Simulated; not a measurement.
Runs of the program on ScGa3. The structure is cubic, space group Pm-3m (No. 221). Conventional cell: a = 4.095 Å, b = 4.095 Å, c = 4.095 Å, α = 90.00°, β = 90.00°, γ = 90.00°. Ga (site symmetry 4/mmm) has 8 Ga at 2.90 Å and 4 Sc at 2.90 Å as nearest neighbours. Around Sc (site symmetry m-3m) lie 12 Ga at 2.90 Å.

| level | gap on the mesh (eV) | pressure (GPa) | relaxed volume (Å³/atom) |
| --- | --- | --- | --- |
| revPBE+D3(BJ) | - | 0.0 | 16.27 |
| RPBE+D3(BJ) | - | 0.0 | 13.76 |
| RPBE+D4 | none | 0.0 | 16.26 |
| PBEsol+D3(BJ) | none | 0.0 | (b) |
| PBEsol+D4 | - | 0.0 | (a) |

Alike in all rows: task relaxation of cell and atoms; potentials or basis built-in PAW; no spin polarisation; cell relaxed; k mesh 7 × 7 × 7; cutoff (eV) 420; smearing fermi-dirac 0.05 eV.

Problem. Estimate the missing entries.

Solution. (a) 16.03; (b) 15.78.

Caveats: the plane-wave basis is chosen anew once the cell has moved, so the energies of steps on either side of that aren't comparable; the PAW data sets come from PBE, with cores solved anew for the run's functional, which leaves a small shift of forces and pressure; pairwise dispersion overbinds metals, which lowers pressure and volume (some runs); the volume moved by over 15 % (some runs); the volume moved by -20 % from the deposited cell, more than functionals usually miss (some runs).

A k mesh can miss the band edges, and the runs leave out spin-orbit coupling on Ga.

A gap of «none» marks a metal or a gap under the smearing width.

Runs at the PBE level aren't shown here.

Wall-clock times with 4 atoms in the input: revPBE+D3(BJ) cell relaxation, 2.2 s; PBEsol+D4 cell relaxation, 2.5 s; RPBE+D4 cell relaxation, 2.8 s; PBEsol+D3(BJ) cell relaxation, 2.9 s; RPBE+D3(BJ) cell relaxation, 3.3 s. They ran on 2 threads of AMD EPYC 9R45 (Zen 5). Each time covers all that its run computed. The hosts were shared with other jobs. The program was a development build.
